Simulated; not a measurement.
# SbIrS: a trial structure relaxed

Aim: relax SbIrS from this start, structure listed in a database for this formula (P2_13, No. 198), and see where it ends.

Computed with an electronic-structure code (DFT PBEsol, scalar-relativistic, plane waves, PAW, unless a step's input says otherwise).

## (1) The starting structure

The structure is cubic, space group P2_13 (No. 198). The conventional cell has a = 6.074 Å, b = 6.074 Å, c = 6.074 Å, α = 90.00°, β = 90.00°, γ = 90.00°. Sb (site symmetry 3) has 1 S at 2.51 Å and 3 Ir at 2.59 Å as nearest neighbours. Ir (site symmetry 3) is surrounded by 3 S at 2.47 Å and 3 Sb at 2.59 Å. S (site symmetry 3) is surrounded by 3 Ir at 2.47 Å and 1 Sb at 2.51 Å.

Structure file:

```
Sb Ir S
1.0
     6.07435    0.00000    0.00000
     0.00000    6.07435    0.00000
     0.00000    0.00000    6.07435
Sb Ir S
4 4 4
Direct
  0.37785 0.37785 0.37785
  0.12215 0.62215 0.87785
  0.87785 0.12215 0.62215
  0.62215 0.87785 0.12215
  0.98825 0.51175 0.48825
  0.51175 0.48825 0.98825
  0.48825 0.98825 0.51175
  0.01175 0.01175 0.01175
  0.38344 0.11656 0.88344
  0.11656 0.88344 0.38344
  0.88344 0.38344 0.11656
  0.61656 0.61656 0.61656
```

## (2) A first look at the start

input.yaml reads:

```yaml
crystal:
  lattice:
    - [6.07434534, 0.0, 0.0]
    - [0.0, 6.07434534, 0.0]
    - [0.0, 0.0, 6.07434534]
  atoms:
    - { symbol: Sb, position: [0.37784809, 0.37784809, 0.37784809] }
    - { symbol: Sb, position: [0.12215191, 0.62215191, 0.87784809] }
    - { symbol: Sb, position: [0.87784809, 0.12215191, 0.62215191] }
    - { symbol: Sb, position: [0.62215191, 0.87784809, 0.12215191] }
    - { symbol: Ir, position: [0.98825121, 0.51174879, 0.48825121], spin: 1.0 }
    - { symbol: Ir, position: [0.51174879, 0.48825121, 0.98825121], spin: 1.0 }
    - { symbol: Ir, position: [0.48825121, 0.98825121, 0.51174879], spin: 1.0 }
    - { symbol: Ir, position: [0.01174879, 0.01174879, 0.01174879], spin: 1.0 }
    - { symbol: S, position: [0.38344079, 0.11655921, 0.88344079] }
    - { symbol: S, position: [0.11655921, 0.88344079, 0.38344079] }
    - { symbol: S, position: [0.88344079, 0.38344079, 0.11655921] }
    - { symbol: S, position: [0.61655921, 0.61655921, 0.61655921] }
basis:
  ecutwfc: 420
kpoints:
  mp_grid: { grid: [4, 4, 4] }
hamiltonian:
  xc: pbesol
scf:
  occupations: { method: gaussian, width: 0.1 }
  lower_state_search: "off"
output:
  forces: true
  stress: true
  eigenvalues: true
  populations: true
magnetization:
  spin_polarized: true
```

On the command line:

```sh
> dft run input.yaml --threads 1 --pin off --max-ram 2560MiB --backend cpu --events-out ev --progress --plain --runs-dir out
```

The program printed (excerpt; [...] marks lines left out):

```text
[...]
SCF converged after 14 iterations
Magnetization: 0.0000 μB (76.0000 up, 76.0000 down)
Absolute magnetization: 0.0000 μB (∫|ρ↑−ρ↓|, with the PAW one-centre terms)
Spin contamination: 0.0000 ħ² per cell (⟨S²⟩ above its minimum at these occupations)
[...]
Free energy (F): -76374.426998 eV
[...]
E sigma→0 (E₀):  -76374.426998 eV
Fermi energy:    14.421328 eV
[...]
--- Forces (eV/Å), atoms counted from 1 ---
  atom   1  Sb    -0.05070319    -0.05070319    -0.05070319
  atom   2  Sb     0.05070319     0.05070319    -0.05070319
  atom   3  Sb    -0.05070319     0.05070319     0.05070319
  atom   4  Sb     0.05070319    -0.05070319     0.05070319
  atom   5  Ir    -0.20381231     0.20381231    -0.20381231
  atom   6  Ir     0.20381231    -0.20381231    -0.20381231
  atom   7  Ir    -0.20381231    -0.20381231     0.20381231
  atom   8  Ir     0.20381231     0.20381231     0.20381231
[...]
--- Stress (GPa, compression-positive) ---
       -3.272990      -0.000000       0.000000
       -0.000000      -3.272990       0.000000
        0.000000       0.000000      -3.272990
  P = ⅓ Tr σ = -3.2730 GPa (-32.730 kbar)
--- Band table (eV; the first three rows and the last of 22) ---
[...]
--- Löwdin populations: 12 sites ---
  site symbol       q [e]    m [muB]
     0     Sb     14.6815    -0.0000
     1     Sb     14.6815    -0.0000
     2     Sb     14.6815    -0.0000
     3     Sb     14.6815    -0.0000
     4     Ir     16.7888     0.0000
     5     Ir     16.7888     0.0000
     6     Ir     16.7888     0.0000
     7     Ir     16.7888     0.0000
     8      S      6.2405    -0.0000
     9      S      6.2405    -0.0000
    10      S      6.2405    -0.0000
    11      S      6.2405    -0.0000
  spilling = 0.007613 (of n_electrons = 152.000000)
```

It took 85 s on 1 thread of Arm Neoverse V1, shared host; peak memory 0.73 GiB.

By site:

| atom | Löwdin electrons |
| --- | --- |
| Sb1 | 14.68 |
| Sb2 | 14.68 |
| Sb3 | 14.68 |
| Sb4 | 14.68 |
| Ir5 | 16.79 |
| Ir6 | 16.79 |
| Ir7 | 16.79 |
| Ir8 | 16.79 |
| S9 | 6.24 |
| S10 | 6.24 |
| S11 | 6.24 |
| S12 | 6.24 |

The Löwdin counts miss 1.16 of the 152 electrons, which the atomic orbitals do not span, so they are no charges.

From the probe: pressure -3.3 GPa, largest force 0.35 eV/Å, gap on this mesh 1.60 eV. By this gap the next run takes a mesh of 6×6×6 and a smearing of 0.02 eV.

## (3) The relaxation

input.yaml reads:

```yaml
crystal:
  lattice:
    - [6.07434534, 0.0, 0.0]
    - [0.0, 6.07434534, 0.0]
    - [0.0, 0.0, 6.07434534]
  atoms:
    - { symbol: Sb, position: [0.37784809, 0.37784809, 0.37784809] }
    - { symbol: Sb, position: [0.12215191, 0.62215191, 0.87784809] }
    - { symbol: Sb, position: [0.87784809, 0.12215191, 0.62215191] }
    - { symbol: Sb, position: [0.62215191, 0.87784809, 0.12215191] }
    - { symbol: Ir, position: [0.98825121, 0.51174879, 0.48825121] }
    - { symbol: Ir, position: [0.51174879, 0.48825121, 0.98825121] }
    - { symbol: Ir, position: [0.48825121, 0.98825121, 0.51174879] }
    - { symbol: Ir, position: [0.01174879, 0.01174879, 0.01174879] }
    - { symbol: S, position: [0.38344079, 0.11655921, 0.88344079] }
    - { symbol: S, position: [0.11655921, 0.88344079, 0.38344079] }
    - { symbol: S, position: [0.88344079, 0.38344079, 0.11655921] }
    - { symbol: S, position: [0.61655921, 0.61655921, 0.61655921] }
basis:
  ecutwfc: 420
kpoints:
  mp_grid: { grid: [6, 6, 6] }
hamiltonian:
  xc: pbesol
scf:
  occupations: { method: gaussian, width: 0.02 }
output:
  forces: true
  stress: true
  eigenvalues: true
  write_density: true
  write_potential: true
  elf: true
  volumetric_format: npy
relax:
  adjacent_minimum: "off"
  f_tol: 0.01
  max_steps: 80
  cell: { stress_tol: 0.05 }
```

On the command line:

```sh
> dft run input.yaml --threads 1 --pin off --max-ram 2560MiB --backend cpu --events-out ev --progress --plain --runs-dir out
```

The program printed:

```text
Warning: RAYON_NUM_THREADS=1 ignored (pool sized by the plan → 1); use --threads N
Engine: dft, aarch64-unknown-linux-gnu
Pseudopotentials: kind: paw
Pseudopotential: Sb, paw, valence charge 15, recommended cutoff 420 eV (normal), Sb.paw
Pseudopotential: Ir, paw, valence charge 17, recommended cutoff 420 eV (normal), Ir.paw
Pseudopotential: S, paw, valence charge 6, recommended cutoff 420 eV (normal), S.paw
Functional definition: PBEsol
  exchange = pbesol_x
  correlation = pbesol_c
Crystal: 12 atoms, lattice volume = 224.129 Å³
Basis set: ecut = 420 eV, 4385 PW (Γ), exchange–correlation on 90×90×90 points (8 copies of the dense FFT grid, shifted against one another)
Bands: 92, of which v1, the nominal top of the filled ones, is band 76 counted from 1 (75 counted from 0)
Symmetry: 12 space group operations
Space group: P213 (ITA 198), of the structure as read, at distance tolerance 6.1e-5 Å
k-points: 24 of 216 (time reversal used)
Non-local potential: Sb, projectors of the file, l = 0: 2, l = 1: 2, l = 2: 2, l = 3: 2
Non-local potential: Ir, projectors of the file, l = 0: 3, l = 1: 2, l = 2: 2, l = 3: 1
Non-local potential: S, projectors of the file, l = 0: 2, l = 1: 2, l = 2: 2
PAW form: soft (Blöchl's): semilocal exchange-correlation on the pseudo side does not see the compensation charge
PAW frozen core: Sb, regenerated for the run's functional, and the local potential with it (the file was generated under x = pbe(κ = 0.804, μ = 0.2195149727645171), c = pbe(β = 0.06672455060314922))
PAW frozen core: Ir, regenerated for the run's functional, and the local potential with it (the file was generated under x = pbe(κ = 0.804, μ = 0.2195149727645171), c = pbe(β = 0.06672455060314922))
PAW frozen core: S, regenerated for the run's functional, and the local potential with it (the file was generated under x = pbe(κ = 0.804, μ = 0.2195149727645171), c = pbe(β = 0.06672455060314922))
PAW one-centre angular grid: Sb, 590 points (default); XC on 64 Gauss nodes
PAW one-centre angular grid: Ir, 590 points (default); XC on 64 Gauss nodes
PAW one-centre angular grid: S, 110 points (default); XC on 64 Gauss nodes
Initial density: superposition of atomic densities (neutral atoms: chi_scale 0, normalization atom), corrected by the library's trained network
Initial wavefunctions: pseudopotential atomic-orbital guess
Functional: x = pbesol(κ = 0.804, μ = 0.12345679012345678), c = pbesol(β = 0.046)
SCF iter   1: F=—  HF=-76374.448317 eV  |F-HF|=—  |Δ(HF+E_count)|=         —  Δρ=5.73e-3  dr2=7.98e-2  ethr=1.77e-3  ⟨swp⟩=6.0  Hψ=8241  notcnv=0  defer=11
preconditioner: auto → Resta (q_TF=auto, 2.557 Å⁻¹)  ε∞=7.8  [insulator: Δε(μ)=1.451 eV  Ē_g=8.501 eV  σ=0.020 eV  W_gap=1.00  n_scr=80 (ndim 8)  ℏωp=22.2 eV  f_vac=0.000  D(μ)=0.00/eV (n_scr^D=0)  ε∞_Penn≈7.8]
SCF iter   2: F=—  HF=-76374.432590 eV  |F-HF|=—  |Δ(HF+E_count)|=   1.57e-2  Δρ=3.03e-3  dr2=2.46e-2  ethr=5.25e-5  ⟨swp⟩=2.0  Hψ=3641  notcnv=0  defer=244
SCF iter   3: F=—  HF=-76374.426481 eV  |F-HF|=—  |Δ(HF+E_count)|=   6.11e-3  Δρ=3.72e-4  dr2=4.27e-4  ethr=1.62e-5  ⟨swp⟩=2.0  Hψ=3063  notcnv=0  defer=244
SCF iter   4: F=—  HF=-76374.426424 eV  |F-HF|=—  |Δ(HF+E_count)|=   5.64e-5  Δρ=7.32e-5  dr2=1.33e-5  ethr=2.81e-7  ⟨swp⟩=2.0  Hψ=2833  notcnv=0  defer=244
SCF iter   5: F=—  HF=-76374.426304 eV  |F-HF|=—  |Δ(HF+E_count)|=   1.20e-4  Δρ=2.34e-5  dr2=1.07e-6  ethr=8.78e-9  ⟨swp⟩=2.0  Hψ=3402  notcnv=0  defer=244
SCF iter   6: F=-76374.426304 eV  HF=-76374.426304 eV  |F-HF|=1.14e-8  |Δ(HF+E_count)|=   8.38e-8  Δρ=6.02e-6  dr2=9.53e-8  ethr=6.58e-11  ⟨swp⟩=14.5  Hψ=16533  notcnv=0
SCF 1 converged in 6 iterations: F = -76374.426304 eV  dr2 = 9.53e-8
relax step   1: F+E_penalty+E_count = -76374.42630413 eV  Δ(F+E_penalty+E_count) = +0.000e0 eV  max|allowed force component| = 2.037e-1 eV/Å  Δτ_max = 0.0000 Å  P = -3.269 GPa  Ω = 224.129 Å³  (6 SCF iters, dr2 threshold 1.00e-7 eV, accepted)
[... 14 lines left out ...]
relax step   2: F+E_penalty+E_count = -76374.48142284 eV  Δ(F+E_penalty+E_count) = -5.512e-2 eV  max|allowed force component| = 1.884e-1 eV/Å  Δτ_max = 0.0323 Å  P = +2.822 GPa  Ω = 215.349 Å³  energy of the carried Pulay correction = +2.804e-3 eV  (6 SCF iters, dr2 threshold 1.20e-6 eV, accepted)
[... 12 lines left out ...]
relax step   3: F+E_penalty+E_count = -76374.51706086 eV  Δ(F+E_penalty+E_count) = -3.564e-2 eV  max|allowed force component| = 5.359e-2 eV/Å  Δτ_max = 0.0218 Å  P = +0.085 GPa  Ω = 218.606 Å³  energy of the carried Pulay correction = +1.751e-3 eV  (6 SCF iters, dr2 threshold 1.20e-6 eV, accepted)
[... 11 lines left out ...]
relax step   4: F+E_penalty+E_count = -76374.51981625 eV  Δ(F+E_penalty+E_count) = -2.755e-3 eV  max|allowed force component| = 2.142e-2 eV/Å  Δτ_max = 0.0123 Å  P = -0.130 GPa  Ω = 218.780 Å³  energy of the carried Pulay correction = +1.695e-3 eV  (6 SCF iters, dr2 threshold 1.79e-7 eV, accepted)
[... 11 lines left out ...]
relax step   5: F+E_penalty+E_count = -76374.52028049 eV  Δ(F+E_penalty+E_count) = -4.642e-4 eV  max|allowed force component| = 6.617e-3 eV/Å  Δτ_max = 0.0031 Å  P = +0.027 GPa  Ω = 218.515 Å³  energy of the carried Pulay correction = +1.780e-3 eV  (6 SCF iters, dr2 threshold 4.20e-8 eV, accepted)
[... 16 lines left out ...]
relax step   6: F+E_penalty+E_count = -76374.51839692 eV  Δ(F+E_penalty+E_count) = +1.884e-3 eV  max|allowed force component| = 6.640e-3 eV/Å  Δτ_max = 0.0000 Å  P = +0.033 GPa  Ω = 218.515 Å³  stress off target by 3.25e-2 GPa  SCF on the basis re-selected at this cell (its energy is not comparable with the rows above)  (8 SCF iters)
basis re-selected at this cell: Δ(F+E_penalty+E_count) = +1.884e-3 eV, ΔP = +0.006 GPa vs the last step (what re-selecting the basis moved, of the pressure what is left beyond the Pulay correction that the steps carried, after the strain that the cell walked since its last selection, with what the two solves' SCF thresholds leave and, on support functions, any second-order correction that the steps lacked; it is no measure of the basis error at this ecutwfc). This SCF's stress stands 3.25e-2 GPa from its target on what of the cell is left free (relax.cell.stress_tol is 5.00e-2 GPa) and its largest allowed force component is 6.64e-3 eV/Å (relax.f_tol is 1.00e-2 eV/Å): within both
SCF converged after 8 iterations
Free energy (F): -76374.518397 eV
Harris-Foulkes:  -76374.518397 eV  (|F-HF|=0.00e0)
Internal energy: -76374.518397 eV  (E = F + TS)
E sigma→0 (E₀):  -76374.518397 eV
Fermi energy:    15.007651 eV
--- Per-component energies (eV) ---
  E_band       = -1232.050784
  E_kinetic    = 3769.661428
  E_local      = -12746.206227  (includes V_loc(G=0)·N_el)
  E_nonlocal   = 1883.076878
  E_hartree    = 5379.580945
  E_xc         = -2007.712159
  E_vxc        = -1945.038407  (∫ρ·V_xc dr)
  E_paw        = -56701.215269  (= ΣΔE_a)
  E_vpaw       = -2952.706606  (= ΣTr[D̂ρ^β])
  E_aug_tail   = 0.000258  (compensation charges beyond the density's cutoff)
  E_ewald      = -15954.340617
  E_core_change = 2.636364  (= ΣΔE_core)
  E_smearing   = -0.000000  (= −TS)
  E_closure    = 0.000000  (closes the sum)
  Σ components = -76374.518397   (vs F -76374.518397, Δ=0.00e0)
--- Forces (eV/Å), atoms counted from 1 ---
  atom   1  Sb    -0.00664000    -0.00664000    -0.00664000
  atom   2  Sb     0.00664000     0.00664000    -0.00664000
  atom   3  Sb    -0.00664000     0.00664000     0.00664000
  atom   4  Sb     0.00664000    -0.00664000     0.00664000
  atom   5  Ir     0.00153529    -0.00153529     0.00153529
  atom   6  Ir    -0.00153529     0.00153529     0.00153529
  atom   7  Ir     0.00153529     0.00153529    -0.00153529
  atom   8  Ir    -0.00153529    -0.00153529    -0.00153529
  atom   9  S     -0.00553231     0.00553231    -0.00553231
  atom  10  S      0.00553231    -0.00553231    -0.00553231
  atom  11  S     -0.00553231    -0.00553231     0.00553231
  atom  12  S      0.00553231     0.00553231     0.00553231
  max |Σ_I F_I| component: 3.04e-17 eV/Å
--- Stress (GPa, compression-positive) ---
        0.032531      -0.000000       0.000000
       -0.000000       0.032531      -0.000000
        0.000000      -0.000000       0.032531
  P = ⅓ Tr σ = 0.0325 GPa (0.325 kbar)
--- Band table (eV; the first three rows and the last of 24) ---
  k-point 0: bands = ["-77.1635", "-77.1635", "-77.1635", "-77.1635", "-34.1090", "-34.1090", "-34.1090", "-34.1068", "-34.1068", "-34.1061", "-34.1061", "-34.1061", "-33.9805", "-33.9800", "-33.9800", "-33.9800", "-14.2015", "-14.1955", "-14.1955", "-14.1955", "-14.1347", "-14.1347", "-14.1347", "-14.1281", "-14.1281", "-14.1204", "-14.1204", "-14.1204", "-14.0125", "-14.0125", "-14.0125", "-14.0019", "-14.0019", "-14.0019", "-13.9911", "-13.9911", "-0.4575", "0.8663", "0.8663", "0.8663", "5.1604", "5.1604", "5.1604", "5.6785", "8.0881", "8.0881", "8.0881", "8.9515", "8.9515", "8.9515", "9.4699", "9.4699", "9.7455", "9.7455", "9.7455", "10.6319", "10.6319", "10.6319", "10.9350", "11.1697", "11.1697", "12.0664", "12.0664", "12.0664", "12.5932", "12.5932", "12.5932", "12.6240", "12.6240", "13.0400", "13.2113", "13.2113", "13.2113", "13.5697", "13.5697", "13.5697", "15.6579", "16.0349", "16.0349", "16.0349", "17.9361", "17.9361", "17.9361", "19.1293", "19.1293", "19.1293", "19.6447", "19.6447", "20.8746", "21.1811", "21.1811", "21.1811"]
[... 3 lines left out ...]
--- Relaxed structure (5 steps of the walk, 5 accepted, 1 SCFs on fresh bases) ---
  F+E_penalty+E_count = -76374.51839692 eV   max|allowed force component| = 6.640e-3 eV/Å   (the final SCF, on the basis selected at the relaxed cell)
  cell:  # Å, volume = 218.5153 Å³
    - [6.023199719060741, 1.79753461476142e-33, -1.6691392851356043e-33]
    - [2.182720603638867e-33, 6.023199719060741, 5.135813185032629e-34]
    - [-1.4123486258839727e-33, 5.135813185032629e-34, 6.023199719060741]
  atoms:
    - { symbol: Sb, position: [0.37609852476769584, 0.37609852476769584, 0.37609852476769584] }
    - { symbol: Sb, position: [0.12390147523230423, 0.6239014752323043, 0.8760985247676958] }
    - { symbol: Sb, position: [0.8760985247676958, 0.12390147523230423, 0.6239014752323043] }
    - { symbol: Sb, position: [0.6239014752323043, 0.8760985247676958, 0.12390147523230423] }
    - { symbol: Ir, position: [0.9844624676137967, 0.5155375323862035, 0.4844624676137966] }
    - { symbol: Ir, position: [0.5155375323862035, 0.4844624676137966, 0.9844624676137967] }
    - { symbol: Ir, position: [0.4844624676137966, 0.9844624676137967, 0.5155375323862035] }
    - { symbol: Ir, position: [0.015537532386203472, 0.01553753238620347, 0.01553753238620347] }
    - { symbol: S, position: [0.3831566319695851, 0.11684336803041503, 0.8831566319695852] }
    - { symbol: S, position: [0.11684336803041503, 0.8831566319695852, 0.3831566319695851] }
    - { symbol: S, position: [0.8831566319695852, 0.3831566319695851, 0.11684336803041503] }
    - { symbol: S, position: [0.6168433680304151, 0.6168433680304151, 0.6168433680304151] }
```

Wall time 7 min (1 thread of Arm Neoverse V1, shared host); peak memory 0.78 GiB.

Relaxation path:

```
step  E - E(step 1) (eV/cell)  largest force component (eV/Å)  pressure (GPa)  volume (Å³)
   1                   0.0000                          0.2037           -3.27       224.13
   2                  -0.0551                          0.1884            2.82       215.35
   3                  -0.0908                          0.0536            0.08       218.61
   4                  -0.0935                          0.0214           -0.13       218.78
   5                  -0.0940                          0.0066            0.03       218.52
   6                  -0.0921                          0.0066            0.03       218.52
```

Step 1 is the start. Step 6 repeats the geometry before it on a plane-wave basis chosen anew for that cell, so its energy need not be comparable with the rows above.

|  | before | after | change |
| --- | --- | --- | --- |
| a (Å) | 6.074 | 6.023 | -0.8 % |
| b (Å) | 6.074 | 6.023 | -0.8 % |
| c (Å) | 6.074 | 6.023 | -0.8 % |
| volume (Å³/atom) | 18.68 | 18.21 | -2.5 % |
| shortest distance (Å) | 2.472 | 2.431 | -1.6 % |
| space group (0.01 Å) | P2_13 | P2_13 | same |

The run keeps the 12 symmetry operations of the start, so it could not have lowered the symmetry.

Density in a lattice plane of the grid's cell (edges 6.02 and 6.02 Å, at 0.117 of the third edge), which holds Sb and S.

Ten even steps from ' ' (0.07 e/Å³) to '@' (18.15 e/Å³):
```
....                                          ..
                                                
                                                
                                                
                                                
                                      ..::--::..
                                      ::**@@##::
                                      ::**@@##::
                        ..            ..::--::..
                        ..                      
                                                
                                                
                                                
                                                
                                                
                                                
                                                
....                                            
::::..                                        ..
::::..                                        ..
```
Columns run along the first of these edges and rows up along the second, over one cell in 24 and 20 even steps from the bottom left corner. Atoms in the plane (fractional): Sb at (0.88, 0.62), S at (0.38, 0.88).

ELF in the same plane.

Values, 12 rows by 12 columns:
```
0.45 0.39 0.33 0.86 0.42 0.21 0.77 0.45 0.08 0.18 0.35 0.34
0.44 0.32 0.37 0.81 0.48 0.36 0.74 0.35 0.08 0.27 0.49 0.53
0.44 0.37 0.17 0.58 0.83 0.86 0.63 0.24 0.26 0.33 0.30 0.31
0.31 0.30 0.06 0.18 0.40 0.34 0.27 0.32 0.48 0.30 0.02 0.02
0.28 0.26 0.07 0.15 0.30 0.35 0.46 0.34 0.53 0.30 0.01 0.01
0.30 0.27 0.13 0.21 0.35 0.35 0.45 0.36 0.45 0.42 0.29 0.27
0.28 0.24 0.16 0.22 0.39 0.33 0.33 0.34 0.33 0.37 0.30 0.27
0.13 0.19 0.15 0.15 0.34 0.42 0.36 0.32 0.22 0.10 0.06 0.07
0.18 0.21 0.16 0.08 0.13 0.23 0.26 0.26 0.17 0.10 0.11 0.15
0.29 0.33 0.29 0.11 0.06 0.08 0.14 0.18 0.18 0.19 0.26 0.27
0.47 0.53 0.32 0.31 0.41 0.43 0.34 0.20 0.17 0.25 0.28 0.32
0.63 0.57 0.24 0.70 0.78 0.78 0.76 0.35 0.13 0.21 0.29 0.46
```
Columns run along the first of these edges and rows up along the second, over one cell in 12 and 12 even steps from the bottom left corner. Atoms in the plane (fractional): Sb at (0.88, 0.62), S at (0.38, 0.88).

Both are smooth fields of the valence electrons: close to the nuclei they are not physical.

Maxima of ELF outside the ion cores: 0.89 on the S–Sb line, 0.8 Å from S; 0.89 on the S–Ir line, 0.8 Å from S; 0.89 in the shell around S, 0.8 Å from S.

(Part 1 of 2 ends here.)
